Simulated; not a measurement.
Input, command and steps of a relaxation.

```yaml
crystal:
  lattice:
    - [4.3113997005, 0.0, 0.0]
    - [-2.1556998503, 3.7337816665, 0.0]
    - [0.0, 0.0, 7.08878558]
  atoms:
    - { symbol: In, position: [0.66666667, 0.33333333, 0.50058814] }
    - { symbol: In, position: [0.33333333, 0.66666667, 0.00058814] }
    - { symbol: As, position: [0.66666667, 0.33333333, 0.87491186] }
    - { symbol: As, position: [0.33333333, 0.66666667, 0.37491186] }
basis:
  ecutwfc: 500
kpoints:
  mp_grid: { grid: [12, 12, 6] }
hamiltonian:
  xc: r2scan
scf:
  occupations: { method: gaussian, width: 0.01 }
output:
  forces: true
  stress: true
  eigenvalues: true
  write_density: true
  write_potential: true
  elf: true
  volumetric_format: npy
relax:
  adjacent_minimum: "off"
  f_tol: 0.005
  max_steps: 80
  cell: { stress_tol: 0.05 }
```

```bash
dft run input.yaml --threads 1 --pin off --max-ram 2560MiB --backend cpu --events-out ev --progress --plain --runs-dir out
```

The calculation used an electronic-structure code, DFT r2SCAN, scalar-relativistic, plane waves, PAW.

Of 3 frames 3 are shown, positions in Å and forces in eV/Å; the SCF threshold varies from step to step. Steps run on the plane waves of an earlier cell, with a Pulay correction in the pressure. The basis is chosen afresh for the last frame, the zero of the energies, and at times for earlier ones too; energy and pressure step there, also at an unchanged geometry.

```xyz
4
Lattice="4.3114 0.0000 0.0000 -2.1557 3.7338 0.0000 0.0000 0.0000 7.0888" Properties=species:S:1:pos:R:3:forces:R:3 pbc="T T T" step=1 free_energy_over_end_meV_per_atom=0.00 pressure_GPa=-0.06
In    2.1557    1.2446    3.5486    0.0000    0.0000    0.0000
In    0.0000    2.4892    0.0042    0.0000    0.0000    0.0000
As    2.1557    1.2446    6.2021    0.0000    0.0000    0.0000
As    0.0000    2.4892    2.6577    0.0000    0.0000    0.0000
4
Lattice="4.3099 0.0000 0.0000 -2.1549 3.7325 0.0000 0.0000 0.0000 7.0819" Properties=species:S:1:pos:R:3:forces:R:3 pbc="T T T" step=2 free_energy_over_end_meV_per_atom=0.00 pressure_GPa=0.04
In    2.1549    1.2442    3.5447    0.0000    0.0000    0.0008
In    0.0000    2.4883    0.0038    0.0000    0.0000    0.0008
As    2.1549    1.2442    6.1964    0.0000    0.0000   -0.0008
As    0.0000    2.4883    2.6555    0.0000    0.0000   -0.0008
4
Lattice="4.3099 0.0000 0.0000 -2.1549 3.7325 0.0000 0.0000 0.0000 7.0819" Properties=species:S:1:pos:R:3:forces:R:3 pbc="T T T" step=3 free_energy_over_end_meV_per_atom=0.00 pressure_GPa=0.04
In    2.1549    1.2442    3.5447    0.0000    0.0000    0.0008
In    0.0000    2.4883    0.0038    0.0000    0.0000    0.0008
As    2.1549    1.2442    6.1964    0.0000    0.0000   -0.0008
As    0.0000    2.4883    2.6555    0.0000    0.0000   -0.0008
```

The run took 2.8 min on 1 thread of Intel(R) Xeon(R) Platinum 8375C CPU @ 2.90GHz (Ice Lake), on a shared host, peak memory 0.78 GiB.